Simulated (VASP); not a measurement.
Crystal: Rb3Sb.

```
CELL_PARAMETERS angstrom
6.26721 0.00000 0.00000
3.13360 5.42756 0.00000
3.13360 1.80919 5.11715
ATOMIC_POSITIONS crystal
Rb 0.00000 0.00000 0.00000
Rb 0.75000 0.75000 0.75000
Rb 0.25000 0.25000 0.25000
Sb 0.50000 0.50000 0.50000
```

The cell comes from a database or a generator and needn't be the stable form of this composition.

Base run:

```yaml
Program: VASP 6.6.1
Functional: PBEsol
Potentials_or_basis: VASP PAW PBE potentials, release 64 (Rb_sv, Sb)
Cutoff: 520 eV
k_mesh: 3 × 3 × 3
Occupations: gaussian, width 0.01 eV
Spin: no spin polarisation
```

Its results: band gap on the k mesh 0.46 eV, indirect (least direct gap 0.58 eV); pressure -0.5 GPa.

**Question.** The run is repeated on the same cell with these changes: functional from PBEsol to revPBE. What comes out?

**Answer.** Band gap on the k mesh 0.67 eV, indirect (least direct gap 0.79 eV); pressure 1.1 GPa.

revPBE binds less tightly than PBEsol, so the same cell stands under more pressure.

Caveats: the PAW data sets were made with another functional, which shifts forces and pressure a little; spin-orbit coupling is left out, which moves the levels of the heavy elements; an odd mesh through Γ misses points on the zone boundary, where band edges often lie.

Wall time of the runs with 4 atoms in the input: PBEsol single point, 29 s; revPBE single point, 31 s. They ran on one MPI rank of Intel Xeon Platinum 8375C (Ice Lake). Launch command: `mpirun -np 1 vasp_std > vasp.out`. Each time covers all that its run computed. The hosts were shared with other jobs.
